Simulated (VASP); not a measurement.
# ZrN: single point with PBEsol

ZrN:

```xyz
4
Lattice="3.1644 0.0000 0.0000 -1.5822 2.7404 0.0000 0.0000 0.0000 5.4418" Properties=species:S:1:pos:R:3 pbc="T T T"
Zr    1.5822    0.9135    4.0811
Zr    0.0000    1.8270    1.3607
N     0.0000    0.0000    0.0000
N     0.0000    0.0000    2.7209
```

The cell comes from a database or a generator and needn't be the stable form of this composition.

| Quantity | Value |
| --- | --- |
| Program | VASP 6.6.1 |
| Task | single point |
| Functional | PBEsol |
| Potentials or basis | VASP PAW PBE potentials, release 64 (Zr_sv, N) |
| Cutoff | 520 eV |
| k mesh | 15 × 15 × 8 |
| Occupations | gaussian, width 0.5 eV |
| Spin | no spin polarisation |
| Further INCAR settings | ALGO = Fast; EDIFF = 1e-06; NBANDS = 25 |

```
Pressure               : 0.3 GPa
Largest force          : 0.005 eV/Å
Band gap on the k mesh : none (metal or under the smearing width)
```

Forces on the atoms (eV/Å):
```
Zr   0.000  0.000  0.005
Zr   0.000  0.000 -0.005
N    0.000  0.000  0.000
N    0.000  0.000  0.000
```

Stress tensor (GPa, compression positive):
```
-0.05  0.00  0.00
 0.00 -0.05  0.00
 0.00  0.00  1.08
```

Levels at points of the mesh, in eV from the Fermi level:
| k point | band 13 | band 14 | band 15 | band 16 | band 17 | band 18 | band 19 | band 20 | band 21 | band 22 |
| --- | --- | --- | --- | --- | --- | --- | --- | --- | --- | --- |
| (0.00, 0.00, 0.00) | -4.44 | -3.37 | -3.37 | -1.39 | -0.62 | 0.51 | 0.51 | 1.51 | 1.51 | 1.88 |
| (0.00, 0.00, 0.50) | -4.13 | -4.13 | -4.13 | -4.13 | 1.77 | 1.77 | 2.51 | 2.51 | 2.52 | 2.52 |

Run time: 8.5 min on 1 thread of Intel(R) Xeon(R) Platinum 8488C (Sapphire Rapids), on a shared host, peak memory 0.54 GiB.

Caveat: the PAW data sets were made with another functional, which shifts forces and pressure a little.
